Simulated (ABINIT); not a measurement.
# SnTe (Pm-3m) in ABINIT: settings compared

Aim: see how the results for SnTe move with the level of theory and the settings. Levels: LDA, PBEsol, BLYP, AM05. Tasks: equation of state.

Everything below comes from runs of ABINIT 10.8.3 (patched build). Logs are shortened: lines on timing, memory, paths and dates and some standing lists are left out, and cuts for length are marked. The log counts tension as positive stress, the text compression.

### Step 1. Starting point

Symmetry: Pm-3m, No. 221, cubic system. The conventional cell has a = 3.905 Å, b = 3.905 Å, c = 3.905 Å, α = 90.00°, β = 90.00°, γ = 90.00°. Te (site symmetry m-3m) is surrounded by 8 Sn at 3.38 Å. Around Sn (site symmetry m-3m) lie 8 Te at 3.38 Å.

Measurements of this composition are mostly on another form, of space group No. 225.

### Step 2. Equation of state, LDA

run.abi

```
# Datasets: one volume each
ndtset 7
getwfk -1
scalecart1 3*0.9795861087
scalecart2 3*0.9864848297
scalecart3 3*0.9932883884
scalecart4 3*1.0000000000
scalecart5 3*1.0066227096
scalecart6 3*1.0131594038
scalecart7 3*1.0196128224

# Pseudopotentials
pp_dirpath "./"
pseudos "Te.GGA_PBE-JTH.xml, Sn.GGA_PBE-JTH.xml"

# Structure
acell 3.9047 3.9047 3.9047 Angstrom
rprim
     1.0000000000     0.0000000000     0.0000000000
     0.0000000000     1.0000000000     0.0000000000
     0.0000000000     0.0000000000     1.0000000000
ntypat 2
znucl 52 50
natom 2
typat 1 2
xred
     0.5000000000     0.5000000000     0.5000000000
     0.0000000000     0.0000000000     0.0000000000

# Plane-wave basis
ecut 26.0
pawecutdg 48.0

# k points
kptopt 1
ngkpt 7 7 7
nshiftk 1
shiftk 0.0 0.0 0.0

# Exchange and correlation
ixc 7

# Bands and occupations
nband 14
occopt 3
tsmear 0.00183747

# SCF cycle
nstep 100
tolvrs 1.0e-9

# Output
iomode 3
prtwf 1
prtden 0
prteig 0
prtebands 0
enunit 2
```

Potentials or basis: JTH PAW PBE v2.0.

The run is started by

```bash
> abinit run.abi > log 2>&1
```

run.abo:

```text
.Version 10.8.3 of ABINIT
 DATASET    1 : space group Pm -3 m (#221); Bravais cP (primitive cubic)
================================================================================
 Values of the parameters that define the memory need for DATASET  1.
     intxc =       0    ionmov =       0      iscf =      17    lmnmax =      18
     lnmax =       6     mgfft =      36  mpssoang =       3    mqgrid =    3001
     natom =       2  nloc_mem =       2    nspden =       1   nspinor =       1
    nsppol =       1      nsym =      48    n1xccc =       1    ntypat =       2
    occopt =       3   xclevel =       1
       mpw =        2417          nfft =       46656          nkpt =          20
 PAW method is used; the additional fine FFT grid is defined by:
   mgfftf=        48    nfftf =    110592
================================================================================
================================================================================
[... 71 lines left out ...]
 DATASET    7 : space group Pm -3 m (#221); Bravais cP (primitive cubic)
================================================================================
 Values of the parameters that define the memory need for DATASET  7.
     intxc =       0    ionmov =       0      iscf =      17    lmnmax =      18
     lnmax =       6     mgfft =      36  mpssoang =       3    mqgrid =    3001
     natom =       2  nloc_mem =       2    nspden =       1   nspinor =       1
    nsppol =       1      nsym =      48    n1xccc =       1    ntypat =       2
    occopt =       3   xclevel =       1
       mpw =        2718          nfft =       46656          nkpt =          20
 PAW method is used; the additional fine FFT grid is defined by:
   mgfftf=        48    nfftf =    110592
================================================================================
================================================================================

--------------------------------------------------------------------------------
------------- Echo of variables that govern the present computation ------------
--------------------------------------------------------------------------------
 -outvars: echo values of preprocessed input variables --------
            acell      7.3788136038E+00  7.3788136038E+00  7.3788136038E+00 Bohr
              amu      1.27600000E+02  1.18710000E+02
             ecut      2.60000000E+01 Hartree
           enunit           2
           getwfk          -1
              ixc           7
           jdtset        1    2    3    4    5    6    7
         kptrlatt        7    0    0      0    7    0      0    0    7
          kptrlen1     5.05972831E+01
          kptrlen2     5.09536138E+01
          kptrlen3     5.13050291E+01
          kptrlen4     5.16516952E+01
          kptrlen5     5.19937694E+01
          kptrlen6     5.23314007E+01
          kptrlen7     5.26647308E+01
            natom           2
            nband          14
           ndtset           7
            ngfft          36      36      36
          ngfftdg          48      48      48
             nkpt          20
            nstep         100
             nsym          48
           ntypat           2
           occopt           3
        pawecutdg      4.80000000E+01 Hartree
           prtden           0
        prtebands           0
           prteig           0
            rprim1     9.7958610870E-01  0.0000000000E+00  0.0000000000E+00
                       0.0000000000E+00  9.7958610870E-01  0.0000000000E+00
                       0.0000000000E+00  0.0000000000E+00  9.7958610870E-01
            rprim2     9.8648482970E-01  0.0000000000E+00  0.0000000000E+00
                       0.0000000000E+00  9.8648482970E-01  0.0000000000E+00
                       0.0000000000E+00  0.0000000000E+00  9.8648482970E-01
            rprim3     9.9328838840E-01  0.0000000000E+00  0.0000000000E+00
                       0.0000000000E+00  9.9328838840E-01  0.0000000000E+00
                       0.0000000000E+00  0.0000000000E+00  9.9328838840E-01
            rprim4     1.0000000000E+00  0.0000000000E+00  0.0000000000E+00
                       0.0000000000E+00  1.0000000000E+00  0.0000000000E+00
                       0.0000000000E+00  0.0000000000E+00  1.0000000000E+00
            rprim5     1.0066227096E+00  0.0000000000E+00  0.0000000000E+00
                       0.0000000000E+00  1.0066227096E+00  0.0000000000E+00
                       0.0000000000E+00  0.0000000000E+00  1.0066227096E+00
            rprim6     1.0131594038E+00  0.0000000000E+00  0.0000000000E+00
                       0.0000000000E+00  1.0131594038E+00  0.0000000000E+00
                       0.0000000000E+00  0.0000000000E+00  1.0131594038E+00
            rprim7     1.0196128224E+00  0.0000000000E+00  0.0000000000E+00
                       0.0000000000E+00  1.0196128224E+00  0.0000000000E+00
                       0.0000000000E+00  0.0000000000E+00  1.0196128224E+00
          spgroup         221
           tolvrs      1.00000000E-09
           tsmear      1.83747000E-03 Hartree
            typat      1  2
           useylm           1
           xangst1     1.9124949393E+00  1.9124949393E+00  1.9124949393E+00
                       0.0000000000E+00  0.0000000000E+00  0.0000000000E+00
           xangst2     1.9259636573E+00  1.9259636573E+00  1.9259636573E+00
                       0.0000000000E+00  0.0000000000E+00  0.0000000000E+00
           xangst3     1.9392465851E+00  1.9392465851E+00  1.9392465851E+00
                       0.0000000000E+00  0.0000000000E+00  0.0000000000E+00
           xangst4     1.9523500000E+00  1.9523500000E+00  1.9523500000E+00
                       0.0000000000E+00  0.0000000000E+00  0.0000000000E+00
           xangst5     1.9652798471E+00  1.9652798471E+00  1.9652798471E+00
                       0.0000000000E+00  0.0000000000E+00  0.0000000000E+00
           xangst6     1.9780417620E+00  1.9780417620E+00  1.9780417620E+00
                       0.0000000000E+00  0.0000000000E+00  0.0000000000E+00
           xangst7     1.9906410938E+00  1.9906410938E+00  1.9906410938E+00
                       0.0000000000E+00  0.0000000000E+00  0.0000000000E+00
            xcart1     3.6140916525E+00  3.6140916525E+00  3.6140916525E+00
                       0.0000000000E+00  0.0000000000E+00  0.0000000000E+00
            xcart2     3.6395438407E+00  3.6395438407E+00  3.6395438407E+00
                       0.0000000000E+00  0.0000000000E+00  0.0000000000E+00
            xcart3     3.6646449364E+00  3.6646449364E+00  3.6646449364E+00
                       0.0000000000E+00  0.0000000000E+00  0.0000000000E+00
            xcart4     3.6894068019E+00  3.6894068019E+00  3.6894068019E+00
                       0.0000000000E+00  0.0000000000E+00  0.0000000000E+00
            xcart5     3.7138406718E+00  3.7138406718E+00  3.7138406718E+00
                       0.0000000000E+00  0.0000000000E+00  0.0000000000E+00
            xcart6     3.7379571958E+00  3.7379571958E+00  3.7379571958E+00
                       0.0000000000E+00  0.0000000000E+00  0.0000000000E+00
            xcart7     3.7617664823E+00  3.7617664823E+00  3.7617664823E+00
                       0.0000000000E+00  0.0000000000E+00  0.0000000000E+00
             xred      5.0000000000E-01  5.0000000000E-01  5.0000000000E-01
                       0.0000000000E+00  0.0000000000E+00  0.0000000000E+00
            znucl       52.00000   50.00000

================================================================================

 chkinp: Checking input parameters for consistency, jdtset=   1.

 chkinp: Checking input parameters for consistency, jdtset=   2.
[... 40 lines left out ...]
 getcut: wavevector=  0.0000  0.0000  0.0000  ngfft=  48  48  48
         ecut(hartree)=     48.000   => boxcut(ratio)=   2.12925

--- Pseudopotential description ------------------------------------------------
- pspini: atom type   1  psp file is ./Te.GGA_PBE-JTH.xml
 Pseudopotential format is: paw10
 basis_size (lnmax)=  4 (lmn_size=  8), orbitals=   0   0   1   1
 Spheres core radius: rc_sph= 2.31107438
 Shapefunction is SIN type: shapef(r)=[sin(pi*r/rshp)/(pi*r/rshp)]**2
 Radius for shape functions =  2.10488624
 Compensation charge density is not taken into account in XC energy/potential

- pspini: atom type   2  psp file is ./Sn.GGA_PBE-JTH.xml
 Pseudopotential format is: paw10
 basis_size (lnmax)=  6 (lmn_size= 18), orbitals=   0   0   1   1   2   2
 Spheres core radius: rc_sph= 2.51086398
 Shapefunction is BESSEL type: shapef(r,l)=aa(1,l)*jl(q(1,l)*r)+aa(2,l)*jl(q(2,l)*r)
 Radius for shape functions =  1.40702157
 Compensation charge density is not taken into account in XC energy/potential

   2.71771569E+03                                ecore*ucvol(ha*bohr**3)
--------------------------------------------------------------------------------

[... 1292 lines left out ...]
-Cartesian components of stress tensor (GPa)         [Pressure= -6.2250E+00 GPa]
- sigma(1 1)=  6.22504877E+00  sigma(3 2)=  0.00000000E+00
- sigma(2 2)=  6.22504877E+00  sigma(3 1)=  0.00000000E+00
- sigma(3 3)=  6.22504877E+00  sigma(2 1)=  0.00000000E+00

== END DATASET(S) ==============================================================
================================================================================

 -outvars: echo values of variables after computation  --------
            acell      7.3788136038E+00  7.3788136038E+00  7.3788136038E+00 Bohr
           etotal1    -7.8272004157E+01
           etotal2    -7.8271169563E+01
           etotal3    -7.8270126897E+01
           etotal4    -7.8268909193E+01
           etotal5    -7.8267539722E+01
           etotal6    -7.8266053958E+01
           etotal7    -7.8264466968E+01
            fcart1    -0.0000000000E+00 -0.0000000000E+00 -0.0000000000E+00
                      -0.0000000000E+00 -0.0000000000E+00 -0.0000000000E+00
            fcart2    -0.0000000000E+00 -0.0000000000E+00 -0.0000000000E+00
                      -0.0000000000E+00 -0.0000000000E+00 -0.0000000000E+00
            fcart3    -0.0000000000E+00 -0.0000000000E+00 -0.0000000000E+00
                      -0.0000000000E+00 -0.0000000000E+00 -0.0000000000E+00
            fcart4    -0.0000000000E+00 -0.0000000000E+00 -0.0000000000E+00
                      -0.0000000000E+00 -0.0000000000E+00 -0.0000000000E+00
            fcart5    -0.0000000000E+00 -0.0000000000E+00 -0.0000000000E+00
                      -0.0000000000E+00 -0.0000000000E+00 -0.0000000000E+00
[... 38 lines left out ...]
                       0.0000000000E+00  0.0000000000E+00  0.0000000000E+00
           xangst1     1.9124949393E+00  1.9124949393E+00  1.9124949393E+00
                       0.0000000000E+00  0.0000000000E+00  0.0000000000E+00
           xangst2     1.9259636573E+00  1.9259636573E+00  1.9259636573E+00
                       0.0000000000E+00  0.0000000000E+00  0.0000000000E+00
           xangst3     1.9392465851E+00  1.9392465851E+00  1.9392465851E+00
                       0.0000000000E+00  0.0000000000E+00  0.0000000000E+00
           xangst4     1.9523500000E+00  1.9523500000E+00  1.9523500000E+00
                       0.0000000000E+00  0.0000000000E+00  0.0000000000E+00
           xangst5     1.9652798471E+00  1.9652798471E+00  1.9652798471E+00
                       0.0000000000E+00  0.0000000000E+00  0.0000000000E+00
           xangst6     1.9780417620E+00  1.9780417620E+00  1.9780417620E+00
                       0.0000000000E+00  0.0000000000E+00  0.0000000000E+00
           xangst7     1.9906410938E+00  1.9906410938E+00  1.9906410938E+00
                       0.0000000000E+00  0.0000000000E+00  0.0000000000E+00
             xred      5.0000000000E-01  5.0000000000E-01  5.0000000000E-01
                       0.0000000000E+00  0.0000000000E+00  0.0000000000E+00
 Calculation completed.
```

Wall time 1.9 min (1 thread of Arm Neoverse V2, shared host); peak memory 0.14 GiB.

What came out:

| Property | Result |
| --- | --- |
| Equilibrium volume | 26.58 Å³/atom (rough: see the caveat) |
| Bulk modulus | 60 GPa (rough) |

Energy against volume, from the lowest point:
| volume (Å³/atom) | energy (meV/atom) |
| --- | --- |
| 27.981 | 0.00 |
| 28.576 | 11.36 |
| 29.172 | 25.54 |
| 29.767 | 42.11 |
| 30.362 | 60.74 |
| 30.958 | 80.96 |
| 31.553 | 102.55 |

Caveat: pressures at fixed basis lie under the slope of the energies; the minimum lies near or beyond the end of the volumes run; the PAW data sets were made with another functional, which shifts forces and pressure a little. The run has no spin-orbit coupling, so splittings on Te are missing.

### Step 3. Equation of state, PBEsol

Changes to run.abi since step 2:

```diff
@@ -32,2 +32,3 @@
 pawecutdg 48.0
+pawxcdev 0
 
@@ -40,3 +41,3 @@
 # Exchange and correlation
-ixc 7
+ixc -116133
```

Potentials or basis: JTH PAW PBE v2.0.

The run is started by

```bash
> abinit run.abi > log 2>&1
```

Run time: 2.4 min. Hardware: 1 thread of Arm Neoverse V2, shared host; peak memory 0.16 GiB.

It converged, with:

```yaml
Equilibrium_volume: "27.12 Å³/atom (rough: see the caveat)"
Bulk_modulus: 56 GPa (rough)
```

Energy against volume, from the lowest point:
| volume (Å³/atom) | energy (meV/atom) |
| --- | --- |
| 27.981 | 0.00 |
| 28.576 | 7.58 |
| 29.172 | 18.18 |
| 29.767 | 31.31 |
| 30.362 | 46.66 |
| 30.958 | 63.73 |
| 31.553 | 82.26 |

Caveat: pressures at fixed basis lie under the slope of the energies; the minimum lies near or beyond the end of the volumes run; the PAW data sets were made with another functional, which shifts forces and pressure a little. The run has no spin-orbit coupling, so splittings on Te are missing.

### Step 4. Equation of state, BLYP

Changes to run.abi since step 3:

```diff
@@ -41,3 +41,3 @@
 # Exchange and correlation
-ixc -116133
+ixc -106131
```

The run is started by

```bash
> abinit run.abi > log 2>&1
```

Wall time 2.3 min (1 thread of Arm Neoverse V2, shared host); peak memory 0.16 GiB.

It converged, with:

* Equilibrium volume: 33.60 Å³/atom (rough: see the caveat)
* Bulk modulus: 24 GPa (rough)

Energy against volume, from the lowest point:
| volume (Å³/atom) | energy (meV/atom) |
| --- | --- |
| 27.981 | 89.67 |
| 28.576 | 66.32 |
| 29.172 | 46.84 |
| 29.767 | 30.79 |
| 30.362 | 17.85 |
| 30.958 | 7.63 |
| 31.553 | 0.00 |

Caveat: pressures at fixed basis lie under the slope of the energies; the minimum lies near or beyond the end of the volumes run; the PAW data sets were made with another functional, which shifts forces and pressure a little. Spin-orbit coupling is left out, which matters for the levels of Te.

### Step 5. Equation of state, AM05

Changes to run.abi since step 4:

```diff
@@ -41,3 +41,3 @@
 # Exchange and correlation
-ixc -106131
+ixc -120135
```

The run is started by

```bash
> abinit run.abi > log 2>&1
```

Wall time 2.4 min (1 thread of Arm Neoverse V2, shared host); peak memory 0.16 GiB.

The run converged. Its results:

* Equilibrium volume: 27.05 Å³/atom (rough: see the caveat)
* Bulk modulus: 55 GPa (rough)

Energy against volume, from the lowest point:
```csv
volume (Å³/atom),energy (meV/atom)
27.981,0.00
28.576,7.77
29.172,18.38
29.767,31.36
30.362,46.39
30.958,62.98
31.553,80.87
```

Caveat: pressures at fixed basis lie under the slope of the energies; the minimum lies near or beyond the end of the volumes run; the PAW data sets were made with another functional, which shifts forces and pressure a little. The run has no spin-orbit coupling, so splittings on Te are missing.
